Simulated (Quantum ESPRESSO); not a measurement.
InAg under changes of volume

One of the cells (20.797 Å³/atom); the others are scaled copies at fixed shape and fractional positions:

```
In Ag
1.0
     3.46479    0.00000    0.00000
     0.00000    3.46479    0.00000
     0.00000    0.00000    3.46479
In Ag
1 1
Direct
  0.50000 0.50000 0.50000
  0.00000 0.00000 0.00000
```

The cell comes from a database or a generator and needn't be the stable form of this composition.

- Program: Quantum ESPRESSO 7.5
- Functional: r2SCAN
- Potentials or basis: SG15 PBE 1.2
- Cutoff: 952 eV
- Density cutoff: 3810 eV
- k mesh: 6 × 6 × 6
- Occupations: fermi-dirac, width 0.05 eV
- Spin: no spin polarisation

```tsv
volume (Å³/atom)	energy over the lowest point (meV/atom)	pressure (GPa)
19.549	11.50	3.7
19.965	3.50	1.9
20.381	0.00	0.3
20.797	0.59	-1.1
21.213	?	?
21.629	12.06	-3.4
22.045	22.03	-4.4
```

**Question.** What does the run at 21.213 Å³/atom give?

**Answer.** Energy over the lowest point 4.76 meV/atom; pressure -2.3 GPa.

Worked out: A Birch-Murnaghan fit of order 3 (a polynomial in V^(-2/3)) to the other rows has its minimum at 20.52 Å³/atom with B0 = V·E''(V) = 73 GPa and B' = 5.4. It gives 4.76 meV/atom at 21.213 Å³/atom, against the run's 4.76, and -dE/dV = -2.2 GPa, against -2.3.

Energies are extrapolated to zero smearing.

Caveats: the potentials were made for another functional, which shifts forces and pressure.

Cost: 7 timed runs behind this (r2SCAN single point; inputs of 2 atoms) took 65 to 79 s of wall time each (median 70 s), on 2 MPI ranks of Intel Xeon 6975P-C (Granite Rapids). Launch command: `OMP_NUM_THREADS=1 mpirun -n 2 pw.x -nk 2 -in pw.in > pw.out`. The hosts were shared with other jobs.
